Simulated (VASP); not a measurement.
# GaN: density of states with LDA

Crystal: GaN.

```
CELL_PARAMETERS angstrom
0.17623 2.15390 2.11718
2.45534 0.15893 2.13449
2.47411 2.18998 0.14015
ATOMIC_POSITIONS crystal
Ga 0.96153 0.00247 0.04859
N 0.78847 0.74753 0.70141
```

The cell comes from a database or a generator and needn't be the stable form of this composition.

The cell isn't the ideal one: all atoms moved at random, sigma 0.15 Å a component, cell strained at random, sigma 0.06.

- Program: VASP 6.6.1
- Task: density of states
- Functional: LDA
- Potentials or basis: VASP PAW LDA potentials, release 64 (Ga_d, N)
- Cutoff: 520 eV
- k mesh: 11 × 11 × 11
- Occupations: gaussian, width 0.02 eV
- Spin: no spin polarisation
- k mesh for the DOS: 17 × 17 × 17
- Occupations for the DOS: tetrahedron
- Further INCAR settings: ALGO = Normal; EDIFF = 1e-06; NBANDS = 16

```yaml
Valence_electrons_inside_the_program's_atomic_spheres: Ga 12.32; N 3.84
```

Levels at points of the mesh, in eV from the valence-band top:
```
           k point  band 7  band 8  band 9  band 10  band 11  band 12
(0.00, 0.00, 0.00)   -0.89   -0.30    0.00     1.74     9.59    11.47
```

States per cell in windows of 0.5 eV (zero at the valence-band top; states under -8 eV left out):
| from (eV) | total | N2_p | Ga1_p | Ga1_s | Ga1_d | N2_s | N2_d |
| --- | --- | --- | --- | --- | --- | --- | --- |
| -8.0 | 0.13 | 0.04 | 0.01 | 0.04 | 0.00 | 0.00 | 0.00 |
| -7.5 | 0.29 | 0.08 | 0.03 | 0.09 | 0.01 | 0.01 | 0.00 |
| -7.0 | 0.47 | 0.13 | 0.04 | 0.13 | 0.03 | 0.01 | 0.00 |
| -6.5 | 0.37 | 0.11 | 0.04 | 0.09 | 0.02 | 0.02 | 0.00 |
| -6.0 | 0.21 | 0.06 | 0.03 | 0.04 | 0.02 | 0.01 | 0.00 |
| -5.5 | 0.24 | 0.07 | 0.04 | 0.03 | 0.02 | 0.01 | 0.00 |
| -5.0 | 0.34 | 0.12 | 0.07 | 0.03 | 0.02 | 0.01 | 0.00 |
| -4.5 | 0.41 | 0.15 | 0.08 | 0.03 | 0.03 | 0.01 | 0.00 |
| -4.0 | 0.41 | 0.17 | 0.08 | 0.02 | 0.03 | 0.01 | 0.00 |
| -3.5 | 0.53 | 0.23 | 0.11 | 0.02 | 0.04 | 0.01 | 0.00 |
| -3.0 | 0.56 | 0.26 | 0.11 | 0.02 | 0.04 | 0.01 | 0.00 |
| -2.5 | 0.55 | 0.27 | 0.10 | 0.01 | 0.05 | 0.01 | 0.00 |
| -2.0 | 0.55 | 0.28 | 0.09 | 0.01 | 0.06 | 0.01 | 0.00 |
| -1.5 | 0.46 | 0.25 | 0.06 | 0.01 | 0.05 | 0.00 | 0.00 |
| -1.0 | 0.35 | 0.20 | 0.03 | 0.00 | 0.05 | 0.00 | 0.00 |
| -0.5 | 0.09 | 0.06 | 0.00 | 0.00 | 0.01 | 0.00 | 0.00 |
| 0.0 | 0.00 | 0.00 | 0.00 | 0.00 | 0.00 | 0.00 | 0.00 |
| 0.5 | 0.00 | 0.00 | 0.00 | 0.00 | 0.00 | 0.00 | 0.00 |
| 1.0 | 0.00 | 0.00 | 0.00 | 0.00 | 0.00 | 0.00 | 0.00 |
| 1.5 | 0.00 | 0.00 | 0.00 | 0.00 | 0.00 | 0.00 | 0.00 |
| 2.0 | 0.02 | 0.00 | 0.00 | 0.00 | 0.00 | 0.00 | 0.00 |
| 2.5 | 0.05 | 0.01 | 0.01 | 0.01 | 0.00 | 0.01 | 0.00 |
| 3.0 | 0.11 | 0.01 | 0.02 | 0.01 | 0.01 | 0.01 | 0.00 |
| 3.5 | 0.22 | 0.03 | 0.05 | 0.03 | 0.01 | 0.02 | 0.00 |
| 4.0 | 0.29 | 0.05 | 0.06 | 0.03 | 0.02 | 0.03 | 0.00 |
| 4.5 | 0.33 | 0.06 | 0.06 | 0.04 | 0.03 | 0.03 | 0.00 |
| 5.0 | 0.36 | 0.06 | 0.06 | 0.04 | 0.03 | 0.03 | 0.00 |
| 5.5 | 0.29 | 0.06 | 0.05 | 0.03 | 0.03 | 0.02 | 0.00 |
| 6.0 | 0.30 | 0.07 | 0.04 | 0.03 | 0.03 | 0.01 | 0.00 |
| 6.5 | 0.35 | 0.07 | 0.06 | 0.06 | 0.03 | 0.01 | 0.00 |
| 7.0 | 0.48 | 0.11 | 0.09 | 0.07 | 0.04 | 0.01 | 0.00 |
| 7.5 | 0.58 | 0.15 | 0.11 | 0.08 | 0.05 | 0.01 | 0.00 |

Wall time 8 min on 1 thread of Intel(R) Xeon(R) Platinum 8259CL CPU @ 2.50GHz (Skylake/Cascade Lake) (shared host), peak memory 0.85 GiB.
